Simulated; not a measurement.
## InF3: zone-centre modes

All numbers below come from DFT PBEsol, scalar-relativistic, plane waves, PAW. Cutoff 420 eV, 6×6×6 k-points (Γ-centred), fixed occupations. No spin polarisation. Phonons by linear response, acoustic sum rule imposed.

Equilibrium structure at this level:
```
CELL_PARAMETERS angstrom
2.70361 1.56093 4.82533
-2.70361 1.56093 4.82533
0.00000 -3.12186 4.82533
ATOMIC_POSITIONS crystal
In 0.00000 0.00000 0.00000
In 0.50000 0.50000 0.50000
F 0.87201 0.62799 0.25000
F 0.25000 0.87201 0.62799
F 0.62799 0.25000 0.87201
F 0.12799 0.37201 0.75000
F 0.75000 0.12799 0.37201
F 0.37201 0.75000 0.12799
```

Question: Give the high-frequency dielectric tensor ε∞.

Answer:
```
2.34 0.00 0.00
0.00 2.34 0.00
0.00 0.00 2.39
```

Question: Give the Born effective charges.

Answer:
```csv
atom,Z*xx,Z*yy,Z*zz,mean
In (atom 1),3.21,3.21,3.36,3.26
F (atom 3),-0.73,-1.42,-1.12,-1.09
```

Question: How large is the static dielectric tensor with the ions free to move, and what share of it is ionic?

Answer:
```
6.0 0.0 0.0
0.0 6.0 0.0
0.0 0.0 6.9
```
The ions give 63 % of its trace.

Cost: 1 run of about 9.6 core-minutes, on Arm Neoverse V2 (shared hosts).